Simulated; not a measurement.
The system is NiS.

```
Ni S
1.0
     3.42500    0.00000    0.00000
    -1.71250    2.96614    0.00000
     0.00000    0.00000    5.34000
Ni S
2 2
Direct
  0.00000 0.00000 0.50000
  0.00000 0.00000 0.00000
  0.66667 0.33333 0.75000
  0.33333 0.66667 0.25000
```

Base run:

- Program: an electronic-structure code
- Functional: r2SCAN
- Potentials or basis: built-in PAW
- Cutoff: 500 eV
- Density cutoff: 2000 eV
- k mesh: 9 × 9 × 5
- Occupations: fermi-dirac, width 0.05 eV
- Spin: collinear spin, ferromagnetic start
- Starting moments: [1.0, 1.0, 0.0, 0.0] μB

Its results: band gap on the k mesh 0.71 eV, indirect (least direct gap 0.94 eV); pressure 4.2 GPa; net moment 0.00 μB per cell.

**Question.** After a change of settings the same cell gave: band gap on the k mesh none (metal or under the smearing width); pressure 7.5 GPa; net moment 0.00 μB per cell. Which change was it?
A. functional from r2SCAN to PBEsol; cutoff from 500 eV to 420 eV; density cutoff from 2000 eV to 1680 eV
B. functional from r2SCAN to PBEsol; cutoff from 500 eV to 420 eV; density cutoff from 2000 eV to 1680 eV; hubbard terms from none to Ni d U = 3 eV; hubbard projectors from none to ortho-atomic (the default)
C. functional from r2SCAN to LDA; cutoff from 500 eV to 420 eV; density cutoff from 2000 eV to 1680 eV
D. functional from r2SCAN to BLYP; cutoff from 500 eV to 420 eV; density cutoff from 2000 eV to 1680 eV

**Answer.** D.

r2SCAN gives the wider gap, since meta-GGAs in the generalised Kohn-Sham scheme recover part of the derivative discontinuity.

Caveats: the PAW data sets come from PBE, with cores solved anew for the run's functional, which leaves a small shift of forces and pressure; the magnetic or orbital state may not be the lowest (some runs); the k mesh misses the band edges, so the gap on the mesh is wider than the one along the path (some runs); the potentials were made for another functional, which shifts forces and pressure (some runs).

Not every run made on this cell is shown here.

Time and hardware: 13 timed runs behind this (inputs of 4 atoms) took 16 s to 36 min of wall time each (median 60 s), on 1 to 2 threads of various Arm Neoverse and Intel Xeon processors. Among them: PBEsol band structure, 16 s on 2 threads; LDA band structure (2 runs), 23 to 33 s each on 1 to 2 threads; BLYP band structure, 34 s on 2 threads; LDA+U band structure, 57 s on 2 threads; PBEsol+U band structure (3 runs), 57 s to 1.7 min each on 2 threads; r2SCAN band structure, 2.7 min on 2 threads. Each time covers all that its run computed. The hosts were shared, so the times are rough. The program was a development build.
